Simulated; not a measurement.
Wanted: the native input for a run.

```
Task                : single point
Functional          : PBE
Potentials or basis : all-electron LAPW, scalar-relativistic
Cutoff              : 257 eV (chosen from the basis error)
Basis error allowed : 0.001 eV/atom
k mesh              : 8 × 8 × 8
Occupations         : gaussian, width 0.021 eV
Spin                : no spin polarisation
```

Crystal: AlAs.

```xyz
2
Lattice="0.0000 2.8304 2.8304 2.8304 0.0000 2.8304 2.8304 2.8304 0.0000" Properties=species:S:1:pos:R:3 pbc="T T T"
As    4.2456    4.2456    4.2456
Al    0.0000    0.0000    0.0000
```

The input as run:

input.yaml

```yaml
crystal:
  lattice:
    - [0.0, 2.8304, 2.8304]
    - [2.8304, 0.0, 2.8304]
    - [2.8304, 2.8304, 0.0]
  atoms:
    - { symbol: As, position: [0.75, 0.75, 0.75] }
    - { symbol: Al, position: [0.0, 0.0, 0.0] }
kpoints:
  mp_grid: { grid: [8, 8, 8] }
scf:
  occupations: { method: gaussian, width: 0.021 }
hamiltonian:
  xc: pbe
  pseudopotentials: { kind: all_electron, lapw: { basis_error: 0.001 } }
output:
  forces: true
  stress: true
  eigenvalues: true
```

Potentials or basis: all-electron LAPW, scalar-relativistic.

Command:

```console
$ dft run input.yaml --threads 1 --pin off --max-ram 3072MiB --backend cpu --events-out ev --progress --plain --runs-dir out
```

Results of the run:

```
Pressure               : 2.6 GPa
Band gap on the k mesh : 1.44 eV, indirect (least direct gap 2.05 eV)
```

Run time: 20 s on 1 thread of Intel(R) Xeon(R) Processor @ 2.50GHz (Skylake/Cascade Lake) (shared host), peak memory 0.29 GiB.
